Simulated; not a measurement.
Calculated ³⁵Cl NMR of the central transition for CaCl2

Cell: a COD entry, ions relaxed with PBE at fixed cell.

Space group Pnnm (No. 58); a = 6.2400, b = 6.4300, c = 4.2000 Å.

| site | Wyckoff | site symmetry | x | y | z |
| --- | --- | --- | --- | --- | --- |
| Ca | 2a | ..2/m | 0.0000 | 0.0000 | 0.0000 |
| Cl | 4g | ..m | 0.2781 | 0.3293 | 0.0000 |

One atom of each set is listed.

The numbers come from a DFT calculation (PBE, plane waves and PAW (field gradients read without the response of the frozen cores, which leaves them typically 4 to 6 % off), scalar-relativistic, 420 eV cutoff, Γ-centred 5×5×7 k-points, Fermi–Dirac smearing 0.02 eV).

³⁵Cl has I = 3/2 and Q = -81.12 mb (Pyykkö 2018); at 35.2 T its Larmor frequency is ν₀ = 147.0 MHz. Only the quadrupole interaction is simulated: positions count from each site's isotropic chemical shift, and J coupling is left out, as are shift anisotropy and dipolar coupling, which fast spinning averages.

Simulated pattern of one Cl site (fast magic-angle spinning, Gaussian broadening 2 kHz):

(offset (kHz), height): (-44.94, 0), (-42.99, 5), (-41.03, 9), (-39.08, 9), (-37.12, 10), (-35.17, 10), (-33.22, 14), (-31.26, 32), (-29.31, 40), (-27.36, 48), (-25.40, 71), (-23.45, 97), (-21.49, 77), (-19.54, 69), (-17.59, 68), (-15.63, 71), (-13.68, 81), (-11.73, 100), (-9.77, 82), (-7.82, 65), (-5.86, 57), (-3.91, 49), (-1.96, 19), (0.00, 1)

Question: Which |C_Q| and η does the pattern imply?

Answer: The pattern spans 40.9 kHz before broadening and its centre of gravity is at -17.7 kHz, which fixes P_Q; the places of the horns and steps fix η. That gives P_Q = 10.2 MHz, |C_Q| = 9.95 MHz and η = 0.39. The sign of C_Q can't be read from the pattern.

At Cl V_zz stands upright on the plane through its three neighbours (within 1°).

The relaxation (3 steps) took 21 s of wall time (21 s of CPU time) and 0.52 GiB at its peak, on 1 thread of Intel Xeon Platinum 8259CL CPU @ 2.50GHz (Skylake/Cascade Lake) (x86_64; 16 cores open to the job, memory cap 3.0 GiB, no GPU), a shared host with a load of 0.4 a core.
